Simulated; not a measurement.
Debugging a single point of TlHgN₃O₆, space group Pm-3 (unnamed code through its Python package).

Script `scf_tlhgn3o6.py`:
```python
# -*- coding: utf-8 -*-
"""SCF run for TlHgN3O6."""

from pathlib import Path

import dft as az
import numpy as np

lattice = az.Lattice.of(
    (6.070683, 0.0, 0.0),
    (0.0, 6.070683, 0.0),
    (0.0, 0.0, 6.070683),
)
sites = [
    ("Tl", (0.0, 0.0, 0.0)),
    ("Hg", (0.5, 0.5, 0.5)),
    ("N", (0.5, 0.5, 0.0)),
    ("N", (0.5, 0.0, 0.5)),
    ("N", (0.0, 0.5, 0.5)),
    ("O", (0.5, 0.0, 0.703544)),
    ("O", (0.0, 0.703544, 0.5)),
    ("O", (0.0, 0.296456, 0.5)),
    ("O", (0.5, 0.0, 0.296456)),
    ("O", (0.296456, 0.5, 0.0)),
    ("O", (0.703544, 0.5, 0.0)),
]
crystal = az.Crystal(lattice=lattice)
for symbol, position in sites:
    crystal = crystal.atom(symbol, position)

# the calculation
setup = (
    crystal.calculation()
    .functional("PBE", dispersion="d4")
    .pseudopotentials("paw")
    .basis(38 * az.Ry)
    .kpoints(3)
    .occupations(az.OccupationsMethod.FIXED)
    .density()
    .potential()
    .output_files(volumetric_format=["xsf", "npy"])
    .band_table()
)
done = setup.run(threads=1, pin="off")
summary = done.report

print(f"free energy      {summary['free_energy_ev']:.5f} eV")
print(f"per atom         {summary['free_energy_ev'] / len(done.lattice.sites):.5f} eV")
print(f"SCF iterations   {summary['n_iterations']}  (converged: {summary['converged']})")

used = summary["setup"]
print("cutoffs (eV):", used["ecut_ev"], used["ecutrho_ev"], " FFT grid:", used["fft_dense"])
print("cell volume {:.3f} A^3, {} symmetry operations".format(used["cell_volume_ang3"], used["n_sym_ops"]))

folder = Path(done.write_results("volumes"))
print(sorted(path.name for path in folder.iterdir()))
head = (folder / "rho.xsf").read_text().split("BEGIN_BLOCK")[0]
print(head)

# band edges over the mesh points; the true edges can lie between them
levels = np.array(summary["eigenvalues_ev"])
filled = round(summary["n_electrons"] / 2)
top, bottom = levels[:, filled - 1], levels[:, filled]
print("top of band", filled, "at k =", summary["kpoints_frac"][top.argmax()], f"{top.max():.4f} eV")
print("bottom of band", filled + 1, "at k =", summary["kpoints_frac"][bottom.argmin()], f"{bottom.min():.4f} eV")
print(f"gap by band count {bottom.min() - top.max():.3f} eV, least direct gap {(bottom - top).min():.3f} eV")

print("band  energy (eV)  occupation, at k =", summary["kpoints_frac"][0])
for band, (e, occ) in enumerate(zip(summary["eigenvalues_ev"][0], summary["occupations"][0]), start=1):
    print(f"{band:4d} {e:12.4f} {occ:9.4f}")
```

```console
$ python scf_tlhgn3o6.py
RunWarning: iter 1: σ=0 fill of 42 bands saw a band overlap (occupied 4.3754 eV > unoccupied 4.0884 eV) — on an unconverged iterate often a transient of an unconverged empty band; one that stands at [...]
RunWarning: a fill by count may have filled part of one level: at k-index 0 the highest filled band, 4.322409 eV, and the lowest empty band, 4.322409 eV, stand 5.116e-13 eV apart, within the solve's [...]
RunWarning: the bands overlap at the fill by count (42 filled at each k-point of a channel): the highest filled level, 4.556586 eV at k-index 3, stands 0.2342 eV over the lowest empty one, 4.322409 [...]
free energy      -29794.52605 eV
per atom         -2708.59328 eV
SCF iterations   10  (converged: True)
cutoffs (eV): 517.016338673772 2068.065354695088  FFT grid: [48, 48, 48]
cell volume 223.724 A^3, 24 symmetry operations
['fields.json', 'rho.npy', 'rho.xsf', 'rho_z.tsv', 'v_es.npy', 'v_es.xsf', 'v_tot.npy', 'v_tot.xsf', 'v_z.tsv']
CRYSTAL
PRIMVEC
    6.070683    0.000000    0.000000
    0.000000    6.070683    0.000000
    0.000000    0.000000    6.070683
PRIMCOORD
   11    1
   81    0.000000    0.000000    0.000000
   80    3.035341    3.035341    3.035341
    7    3.035341    3.035341    0.000000
    7    3.035341    0.000000    3.035341
    7    0.000000    3.035341    3.035341
    8    3.035341    0.000000    4.270993
    8    0.000000    4.270993    3.035341
    8    0.000000    1.799690    3.035341
    8    3.035341    0.000000    1.799690
    8    1.799690    3.035341    0.000000
    8    4.270993    3.035341    0.000000

top of band 42 at k = [0.3333333333333333, 0.3333333333333333, 0.3333333333333333] 4.5566 eV
bottom of band 43 at k = [0.0, 0.0, 0.0] 4.3224 eV
gap by band count -0.234 eV, least direct gap 0.000 eV
band  energy (eV)  occupation, at k = [0.0, 0.0, 0.0]
   1    -110.1988    2.0000
   2     -58.6579    2.0000
   3     -58.6579    2.0000
   4     -58.6579    2.0000
   5     -22.6793    2.0000
   6     -22.6390    2.0000
   7     -22.6390    2.0000
   8     -20.2724    2.0000
   9     -20.2724    2.0000
  10     -20.2724    2.0000
  11      -8.5496    2.0000
  12      -8.5496    2.0000
  13      -8.5163    2.0000
  14      -7.9756    2.0000
  15      -7.9756    2.0000
  16      -7.9756    2.0000
  17      -7.9413    2.0000
  18      -7.9413    2.0000
  19      -5.8390    2.0000
  20      -5.8390    2.0000
  21      -5.8390    2.0000
  22      -5.3117    2.0000
  23      -5.3117    2.0000
  24      -5.3117    2.0000
  25      -4.9707    2.0000
  26      -4.9707    2.0000
  27      -4.9707    2.0000
  28      -2.2942    2.0000
  29      -2.2942    2.0000
  30      -2.2942    2.0000
  31      -2.1580    2.0000
  32      -2.1580    2.0000
  33      -1.8279    2.0000
  34      -1.2438    2.0000
  35      -1.2438    2.0000
  36      -1.2438    2.0000
  37      -1.0864    2.0000
  38      -1.0864    2.0000
  39      -1.0864    2.0000
  40       0.6987    2.0000
  41       4.3224    2.0000
  42       4.3224    2.0000
  43       4.3224    0.0000
  44       4.5112    0.0000
  45       4.5112    0.0000
  46       4.5112    0.0000
  47       6.5590    0.0000
  48       6.5616    0.0000
  49       6.5616    0.0000
  50       6.5616    0.0000
  51       6.6769    0.0000
  52       6.6769    0.0000
  53       8.8759    0.0000
```
(Warnings from the package without file and line, shortened.)

No error stopped it. What is wrong with the input all the same?

The fault: fixed occupations, though the bands overlap at this level of theory. The correction:

```diff
--- before
+++ after
@@ -37,3 +37,3 @@
     .kpoints(3)
-    .occupations(az.OccupationsMethod.FIXED)
+    .occupations("fermi_dirac", width=0.05)
     .density()
```

With that change:

```console
$ python scf_tlhgn3o6.py
free energy      -29794.73159 eV
per atom         -2708.61196 eV
SCF iterations   13  (converged: True)
cutoffs (eV): 517.016338673772 2068.065354695088  FFT grid: [48, 48, 48]
cell volume 223.724 A^3, 24 symmetry operations
['fields.json', 'rho.npy', 'rho.xsf', 'rho_z.tsv', 'v_es.npy', 'v_es.xsf', 'v_tot.npy', 'v_tot.xsf', 'v_z.tsv']
CRYSTAL
PRIMVEC
    6.070683    0.000000    0.000000
    0.000000    6.070683    0.000000
    0.000000    0.000000    6.070683
PRIMCOORD
   11    1
   81    0.000000    0.000000    0.000000
   80    3.035341    3.035341    3.035341
    7    3.035341    3.035341    0.000000
    7    3.035341    0.000000    3.035341
    7    0.000000    3.035341    3.035341
    8    3.035341    0.000000    4.270993
    8    0.000000    4.270993    3.035341
    8    0.000000    1.799690    3.035341
    8    3.035341    0.000000    1.799690
    8    1.799690    3.035341    0.000000
    8    4.270993    3.035341    0.000000

top of band 42 at k = [0.3333333333333333, 0.3333333333333333, 0.3333333333333333] 4.5751 eV
bottom of band 43 at k = [0.0, 0.0, 0.0] 4.3306 eV
gap by band count -0.245 eV, least direct gap 0.000 eV
band  energy (eV)  occupation, at k = [0.0, 0.0, 0.0]
   1    -110.1664    2.0000
   2     -58.6244    2.0000
   3     -58.6244    2.0000
   4     -58.6244    2.0000
   5     -22.6419    2.0000
   6     -22.6015    2.0000
   7     -22.6015    2.0000
   8     -20.2315    2.0000
   9     -20.2315    2.0000
  10     -20.2315    2.0000
  11      -8.5206    2.0000
  12      -8.5206    2.0000
  13      -8.4808    2.0000
  14      -8.0532    2.0000
  15      -8.0532    2.0000
  16      -8.0532    2.0000
  17      -8.0115    2.0000
  18      -8.0115    2.0000
  19      -5.8020    2.0000
  20      -5.8020    2.0000
  21      -5.8020    2.0000
  22      -5.2719    2.0000
  23      -5.2719    2.0000
  24      -5.2719    2.0000
  25      -4.9417    2.0000
  26      -4.9417    2.0000
  27      -4.9417    2.0000
  28      -2.2552    2.0000
  29      -2.2552    2.0000
  30      -2.2552    2.0000
  31      -2.1205    2.0000
  32      -2.1205    2.0000
  33      -1.8882    2.0000
  34      -1.2128    2.0000
  35      -1.2128    2.0000
  36      -1.2128    2.0000
  37      -1.0350    2.0000
  38      -1.0350    2.0000
  39      -1.0350    2.0000
  40       0.7367    2.0000
  41       4.3306    1.9751
  42       4.3306    1.9751
  43       4.3306    1.9751
  44       4.5574    0.9182
  45       4.5574    0.9182
  46       4.5574    0.9182
  47       6.5426    0.0000
  48       6.5426    0.0000
  49       6.5426    0.0000
  50       6.5826    0.0000
  51       6.7057    0.0000
  52       6.7057    0.0000
  53       8.9041    0.0000
```

What to keep in mind:
- Absolute energies stand on the zero of these potentials, so only differences at equal settings mean something.
- The computed bands are complete only to about 4.0 eV above the Fermi level.
- Dispersion corrections can be off by several per cent in the lattices of metals, and by several GPa in the pressure at a fixed cell.
- For a metal this k-point mesh is coarse: on a finer one energies can move by several to tens of meV an atom and pressures by half a GPa or more, differences at one mesh by less.
- A gap by band count of zero or less means overlapping bands, a metal.
- Densities and potentials on the grid are those of the valence electrons, and inside the cores they hang on the potentials used.
- This cell is a computed structure, which may not be the phase found in nature.
- Levels are Kohn-Sham eigenvalues on this mesh, without spin-orbit coupling.
- Wall time of the script: 6.7 s on 1 thread of Arm Neoverse V1 (shared host), peak memory 0.55 GiB.

(A comment or docstring line of the script was reworded after the run, the code is as it ran; lines on the test bed's own set-up are left out of the output.)
